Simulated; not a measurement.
# Calculated with an electronic-structure code: GdB$_{6}$, settings compared

The input file (plane waves):

```yaml
crystal:
  lattice:
    - [4.09128387, 0.0, 0.0]
    - [0.0, 4.09128387, 0.0]
    - [0.0, 0.0, 4.09128387]
  atoms:
    - { symbol: Gd, position: [0.0, 0.0, 0.0], spin: 6.7 }
    - { symbol: B, position: [0.207, 0.5, 0.5] }
    - { symbol: B, position: [0.5, 0.207, 0.5] }
    - { symbol: B, position: [0.793, 0.5, 0.5] }
    - { symbol: B, position: [0.5, 0.793, 0.5] }
    - { symbol: B, position: [0.5, 0.5, 0.207] }
    - { symbol: B, position: [0.5, 0.5, 0.793] }
kpoints:
  mp_grid: { grid: [5, 5, 5], shift: [0, 0, 0] }
magnetization:
  spin_polarized: true
scf:
  occupations: { method: fermi_dirac }
hamiltonian:
  pseudopotentials: { kind: paw }
  xc: pbe
basis:
  ecutwfc: 420
output:
  forces: true
  stress: true
  eigenvalues: true
```

Run with:

```bash
dft run input.yaml --threads 1 --pin off --max-ram 2560MiB --backend cpu --events-out ev --progress --plain --runs-dir out
```

Origin of the cell: a database entry, scaled a little.

The smearing width isn't typed, so it takes its default of 0.1 eV.

Output of this run (shortened):

```
SCF iter   1: F=—  HF=-10275.161368 eV  Δρ=5.16e-2  dr2=1.32e1  dr2_m=1.58e-1  M=6.691 μB ∫|m|=6.887 μB
SCF iter   2: F=—  HF=-10273.410316 eV  Δρ=3.88e-2  dr2=8.10e0  dr2_m=9.37e-2  M=6.703 μB ∫|m|=6.888 μB  defer=18
SCF iter   3: F=—  HF=-10270.738794 eV  Δρ=7.62e-3  dr2=1.29e-1  dr2_m=2.87e-3  M=6.780 μB ∫|m|=6.917 μB  defer=19
SCF iter   4: F=—  HF=-10270.688016 eV  Δρ=4.56e-3  dr2=3.16e-2  dr2_m=1.06e-3  M=6.753 μB ∫|m|=6.886 μB  defer=13
SCF iter   5: F=—  HF=-10270.708298 eV  Δρ=3.26e-3  dr2=1.03e-2  dr2_m=1.61e-3  M=6.727 μB ∫|m|=6.862 μB  defer=13
SCF iter   6: F=—  HF=-10270.728172 eV  Δρ=1.66e-3  dr2=2.35e-3  dr2_m=5.37e-4  M=6.676 μB ∫|m|=6.818 μB  defer=13
SCF iter   7: F=—  HF=-10270.730313 eV  Δρ=4.62e-4  dr2=1.99e-4  dr2_m=3.94e-5  M=6.664 μB ∫|m|=6.808 μB  defer=13
SCF iter   8: F=—  HF=-10270.730544 eV  Δρ=7.70e-5  dr2=1.24e-5  dr2_m=3.07e-7  M=6.659 μB ∫|m|=6.804 μB  defer=13
SCF iter   9: F=—  HF=-10270.730567 eV  Δρ=1.11e-5  dr2=2.43e-7  dr2_m=9.82e-9  M=6.658 μB ∫|m|=6.803 μB  defer=13
SCF iter  10: F=—  HF=-10270.730568 eV  Δρ=4.34e-6  dr2=1.48e-8  dr2_m=2.69e-9  M=6.658 μB ∫|m|=6.803 μB  defer=13
SCF iter  11: F=-10270.730568 eV  HF=-10270.730568 eV  Δρ=3.25e-6  dr2=6.40e-9  dr2_m=1.99e-9  M=6.658 μB ∫|m|=6.803 μB
SCF 1 converged in 11 iterations: F = -10270.730568 eV  dr2 = 6.40e-9
SCF converged after 11 iterations
Magnetization: 6.6582 μB (21.3291 up, 14.6709 down)
Absolute magnetization: 6.8038 μB (∫|ρ↑−ρ↓|, with the PAW one-centre terms)
Spin contamination: 0.1173 ħ² per cell (⟨S²⟩ above its minimum at these occupations)
Per-site moments (μB) at R_I (Å): [(6.695332, 1.243435), (-0.003795, 0.698689), (-0.003795, 0.698689), (-0.003795, 0.698689), (-0.003795, 0.698689), (-0.003795, 0.698689), (-0.003795, 0.698689)]
Free energy (F): -10270.730568 eV
Harris-Foulkes:  -10270.730568 eV  (|F-HF|=5.16e-9)
Internal energy: -10270.648853 eV  (E = F + TS)
E sigma→0 (E₀):  -10270.689710 eV
Entropy (-TS):   -0.081714 eV (-11.673 meV/atom)
Fermi energy:    12.779271 eV
--- Per-component energies (eV) ---
  E_band       = 65.390328
  E_kinetic    = 704.920552
  E_local      = -2230.037529  (includes V_loc(G=0)·N_el)
  E_nonlocal   = 370.533028
  E_hartree    = 916.450974
  E_xc         = -428.440569
  E_vxc        = -484.907727  (∫ρ·V_xc dr)
  E_paw        = -6927.651232  (= ΣΔE_a)
  E_vpaw       = -128.015354  (= ΣTr[D̂ρ^β])
  E_aug_tail   = -0.000016  (compensation charges beyond the density's cutoff)
  E_ewald      = -2676.424061
  E_smearing   = -0.081714  (= −TS)
  Σ components = -10270.730568   (vs F -10270.730568, Δ=0.00e0)
[… 3 lines left out …]
  atom   3  B     -0.000000    -2.281158     0.000000
  atom   4  B      2.281158    -0.000000     0.000000
  atom   5  B      0.000000     2.281158    -0.000000
  atom   6  B     -0.000000    -0.000000    -2.281158
  atom   7  B      0.000000    -0.000000     2.281158
  max |Σ_I F_I| component: 1.78e-15 eV/Å
--- Stress (GPa, compression-positive) ---
        5.912079      -0.000000       0.000000
       -0.000000       5.912079       0.000000
       -0.000000       0.000000       5.912079
  P = ⅓ Tr σ = 5.9121 GPa (59.121 kbar)
```

The same input was run again with these changes:

1. `hamiltonian.pseudopotentials` { kind: paw } → { kind: nc, accuracy: standard }; `hamiltonian.hubbard` default → { sites: [{ species: Gd, l: f, u_eff: 1.0 }], double_counting: amf }; `hamiltonian.xc` pbe → r2scan
2. `scf.occupations.method` fermi_dirac → tetrahedron; `scf.algorithm` default → density_mixing
3. `kpoints.mp_grid.shift` [0, 0, 0] → [0.5, 0.5, 0.5]; `basis.ecutwfc` 420 → "550 eV"; `basis.xc_grid` default → 2
4. `basis.xc_grid` default → 4; `scf.eigensolver.kind` default → davidson

```
 run            end  SCF iterations  P (GPa)  max force component (eV/Å)  moment (μB)  ΔE(σ→0) (meV/atom)
base      converged              11     5.91                       2.281         6.66                   0
   1  input refused               0        –                           –            –                   –
   2      converged              20     5.65                       2.291         6.70               -2.97
   3      converged              11     5.95                       2.280         6.66               -0.98
   4      converged              13     5.91                       2.281         6.66                0.00
```

Energies are compared only where functional, datasets, charge and starting cell are the same.

Caveats of the base run: f shells without a U or exact exchange are poorly placed; no spin-orbit coupling, though heavy elements are present; one start, so the magnetic state may not be the lowest; the database entry stands far from equilibrium and may be faulty; the k mesh is coarse if the cell is a metal.

Run 2: forces and stress under tetrahedra may miss the slope of the energy.

The base run took 4.3 s of wall time on 1 CPU thread(s) of a shared host, from the program's own first density.
